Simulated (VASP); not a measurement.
TiS3:

```
CELL_PARAMETERS angstrom
4.94760 0.00000 0.00000
0.00000 3.37870 0.00000
-1.15954 0.00000 8.67071
ATOMIC_POSITIONS crystal
Ti 0.71280 0.75000 0.84900
Ti 0.28720 0.25000 0.15100
S 0.11170 0.75000 0.32700
S 0.88830 0.25000 0.67300
S 0.23990 0.75000 0.94860
S 0.76010 0.25000 0.05140
S 0.53860 0.75000 0.32360
S 0.46140 0.25000 0.67640
```

Base run:

```yaml
Program: VASP 6.6.1
Functional: LDA
Potentials_or_basis: VASP PAW LDA potentials, release 64 (Ti_sv, S)
Cutoff: 520 eV
k_mesh: 5 × 6 × 3
Occupations: fermi-dirac, width 0.05 eV
Spin: no spin polarisation
Hubbard_terms: Ti d U = 6 eV
```

Its results: band gap on the k mesh 0.74 eV, indirect (least direct gap 0.76 eV); pressure -0.8 GPa; largest force 0.970 eV/Å.

Problem. The run is repeated on the same cell with these changes: hubbard terms from Ti d U = 6 eV to Ti d U = 5 eV. What comes out?

Solution. Band gap on the k mesh 0.65 eV, indirect (least direct gap 0.67 eV); pressure -1.6 GPa; largest force 1.031 eV/Å.

Caveats: an odd mesh through Γ misses points on the zone boundary, where band edges often lie; forces of over 1 eV/Å show positions far from the minimum, so gaps and moduli don't describe the material at rest (some runs).

Cost: of two timed runs behind this (LDA+U single point; inputs of 8 atoms), the shorter took 3.8 min of wall time and the longer 4 min, on one MPI rank of Intel Xeon 6975P-C (Granite Rapids). Launch command: `mpirun -np 1 vasp_std > vasp.out`. The hosts were shared with other jobs.
